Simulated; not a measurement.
## ZrB: equation of state with PBE

ZrB:

```
Zr B
1.0
     0.00000    2.32500    2.32500
     2.32500    0.00000    2.32500
     2.32500    2.32500    0.00000
Zr B
1 1
Direct
  0.00000 0.00000 0.00000
  0.50000 0.50000 0.50000
```

| Item | Value |
| --- | --- |
| Program | unnamed code |
| Task | equation of state |
| Functional | PBE |
| Potentials or basis | all-electron LAPW, scalar-relativistic |
| Basis error allowed | 0.0005 eV/atom |
| k mesh | 10 × 10 × 10 |
| Occupations | fermi-dirac, width 0.05 eV |
| Spin | no spin polarisation |

- Equilibrium volume: outside the volumes run

Energy against volume, from the lowest point:
| volume (Å³/atom) | energy (meV/atom) |
| --- | --- |
| 11.814 | 333.09 |
| 12.065 | 253.91 |
| 12.317 | 185.26 |
| 12.568 | 126.32 |
| 12.819 | 76.28 |
| 13.071 | 34.39 |
| 13.322 | 0.00 |

All runs of the series together: 110 s on 1 thread of Intel(R) Xeon(R) Platinum 8259CL CPU @ 2.50GHz (Skylake/Cascade Lake), with other jobs on the host.
